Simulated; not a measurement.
SnP: one input, then a changed one

The cell is COD entry 4343767, as deposited and not checked against the literature; nothing was relaxed. The listed cell was then made from it by scaling, straining or moving an atom.

First run: DFT, LDA, all-electron LAPW, scalar-relativistic.

Command: `dft run input.yaml --threads 1 --pin off --max-ram 2048MiB --backend cpu --events-out ev --progress --plain --runs-dir out` The run took 78 s on 1 thread of Arm Neoverse V1 (shared host).

```yaml
crystal:
  lattice:
    - [-1.940706838, 1.940706838, 3.0207347625]
    - [1.940706838, -1.940706838, 3.0207347625]
    - [1.940706838, 1.940706838, -3.0207347625]
  atoms:
    - { symbol: Sn, position: [0.0, 0.0, 0.0] }
    - { symbol: P, position: [0.428, 0.428, 0.0] }
kpoints:
  mp_grid: { grid: [13, 13, 13] }
scf:
  occupations: { method: fermi_dirac, width: 0.05 }
hamiltonian:
  xc: lda
  pseudopotentials: { kind: all_electron, lapw: { basis_error: 0.0005 } }
output:
  forces: true
  stress: true
  eigenvalues: true
```

Result: converged; pressure -4.23 GPa; largest force 0.181 eV/Å; 9 SCF iterations.

No spin–orbit coupling, which matters for the heavy atoms here.

A second run of a changed input logged this at its end:

```
  E_smearing   = -0.128167  (= −TS)
  E_closure    = 0.000000  (closes the sum)
  E_atoms      = -177213.767732  (free atoms, spherical and without spin; not in F)
  Σ components = -177211.935594   (vs F -177211.935594, Δ=0.00e0)
  Basis errors (estimates in eV, not in F): energy 2.1e-4 per atom: plane waves 1.9e-4 (1.1e-4 summed), levels above the bands 9.2e-71, relativity 2.7e-9, radial functions 1.9e-5, core shells 1.5e-8; eigenvalues (radial functions only) 3.1e-7; not estimated: angular momenta, meshes, grids; target (lapw.basis_error) 5.0e-4; muffin-tin radii P 1.133 Å, Sn 1.453 Å
--- Forces (eV/Å), atoms counted from 1 ---
  atom   1  Sn     0.00000000     0.00000000    -3.05606845
  atom   2  P     -0.00000000    -0.00000000     3.05588436
  max |Σ_I F_I| component: 1.84e-4 eV/Å
--- Stress (GPa, compression-positive) ---
       70.716414      -0.000000      -0.000000
       -0.000000      70.716414       0.000000
       -0.000000       0.000000      70.878134
  P = ⅓ Tr σ = 70.7703 GPa (707.703 kbar)
--- Band table (eV) ---
  k-point 0: bands = ["-151.9203", "-117.2163", "-103.2668", "-103.2028", "-103.2028", "-73.1646", "-73.1199", "-73.1199", "-9.6556", "-9.6398", "-9.6398", "-9.6049", "-9.5521", "-0.7087", "10.2884", "11.1834", "11.1834", "11.2426", "15.7100", "16.2192", "16.2192", "17.2763"]
```

**Question.** What was wrong with the input?

**Answer.** One k-point for a small cell, by this change (others could give a like log):
```diff
@@ -8,7 +8,8 @@
     - { symbol: P, position: [0.428, 0.428, 0.0] }
 kpoints:
-  mp_grid: { grid: [13, 13, 13] }
+  mp_grid: { grid: [1, 1, 1] }
 scf:
   occupations: { method: fermi_dirac, width: 0.05 }
+  max_iter: 100
 hamiltonian:
   xc: lda
```
